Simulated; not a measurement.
# Eu9B4Br4N8: what a change of hamiltonian.xc does

Level of theory: PBEsol+U (Eu 3 eV), collinear spin, scalar-relativistic; plane waves to 420 eV (PAW set soft_2), k-mesh 2×2×2. These are the settings of the reference run.

Cell:

```
cell
1.0
     3.9903    6.9114    0.0000
     7.9806    0.0000    0.0000
     3.9903    2.3038   -8.8041
B Br Eu N
4 4 9 8
Direct
  0.4938 0.4943 0.5190
  0.5385 0.9845 0.4938
  0.9841 0.5390 0.4937
  0.9841 0.9845 0.4938
  0.9942 0.9948 0.0176
  0.9685 0.5172 0.9983
  0.5168 0.9691 0.9983
  0.5167 0.5173 0.9983
  0.2753 0.2758 0.1744
  0.2397 0.7446 0.2725
  0.7440 0.2402 0.2726
  0.7441 0.7445 0.2726
  0.7602 0.7606 0.7198
  0.7397 0.2452 0.7713
  0.2447 0.7401 0.7714
  0.2448 0.2451 0.7714
  0.1654 0.1658 0.5044
  0.4426 0.4430 0.6726
  0.4397 0.9572 0.6471
  0.9569 0.4401 0.6471
  0.9568 0.9572 0.6471
  0.5448 0.5453 0.3660
  0.5170 0.0691 0.3462
  0.0686 0.5175 0.3462
  0.0685 0.0691 0.3462
```

The reference run of this cell is solved again as a single point with these keys changed:

| key | reference run | changed run |
| --- | --- | --- |
| hamiltonian.xc | pbesol | revpbe |

Problem. How far do the results move?

Solution. 

| quantity | reference run | changed run |
| --- | --- | --- |
| largest force (eV/Å) | 0.02 | 0.16 |
| gap on the mesh (eV) | 0.26 | 0.34 |
| moment of the cell (μB) | 63.00 | 63.00 |

The Hamiltonian isn't the same, so energies aren't compared. It took 19 iterations.

Caveats: the reference run: a carrier lies in a band of the host or at its edge, so the energy may hold band filling; the reference run: bands were filled unevenly over the k points at some point of the run; the reference run: open f or d shells may hold a state above the lowest; a single point, atoms not relaxed again; semilocal functionals make gaps too small and can close them.

Run times: 5 timed runs behind this (inputs of 6 to 25 atoms) needed 7.7 s to 1.8 min of wall time each (median 17 s), on 8 threads of Intel Xeon 6975P-C (Granite Rapids). For example: PBEsol+U single point (24 atoms), 10 s; PBEsol+U cell relaxation (6 atoms), 44 s; PBEsol+U relaxation (25 atoms), 1.8 min. Launch command: `dft run input.yaml --threads 8 --pin off --max-ram 14336MiB --backend cpu --events-out ev --progress --plain --runs-dir out`. This isn't a like-for-like benchmark. The machines were shared with other jobs. The program was a development build.
